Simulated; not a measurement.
Consider a crystal of Zr₃O in space group Immm (No. 71), with Zr on 4j and 2b; O on 2c.

Level of theory: DFT PBE, scalar-relativistic, plane waves, PAW. Cutoff 420 eV, Γ-centred mesh, Gaussian smearing, no spin polarisation.

The zero of energy is the elements' standard structures at the same level (O₂ as a molecule); no fitted shifts are applied.

Q: Which cell and coordinates does it relax to?

A:

Space group Immm (No. 71). a = 3.286 Å, b = 4.628 Å, c = 9.499 Å, α = 90.00°, β = 90.00°, γ = 90.00°
```tsv
atom	site	symmetry	x	y	z
Zr	4j	mm2	0.5000	0.0000	0.6625
Zr	2b	mmm	0.5000	0.0000	0.0000
O	2c	mmm	0.5000	0.5000	0.0000
```

Zr on a site of symmetry mm2 has 2 O at 2.25 Å and 12 Zr at 3.09–3.29 Å; around Zr on a site of symmetry mmm lie 2 O at 2.31 Å and 12 Zr at 3.21–3.29 Å; O is surrounded by 6 Zr at 2.25–2.31 Å. Another local minimum with the same sites may exist.

Q: Where does its energy lie, and is it a metal?

A: The energy over the elements is −1.33 eV/atom and the gap on the 18×18×18 mesh of the 4-atom cell is 0 eV (a metal).

The last run used Gaussian smearing of 0.10 eV. Symmetry constrained the relaxation, so the result can be a saddle point. Another cell of Zr3O relaxed alike, in P6_322 (a cell as deposited in COD), lies 60 meV/atom lower, so this cell isn't the stable form at this level.

Wall times, where recorded: PBE single point (2 runs, 4 atoms), 5.2 to 18 s each; PBE cell relaxation (3 runs, 4 to 8 atoms), 1.7 to 8.6 min each. They ran on one thread of Arm Neoverse V2. Each time covers all that its run computed. The hosts were shared, so the times are rough. The program was a development build.
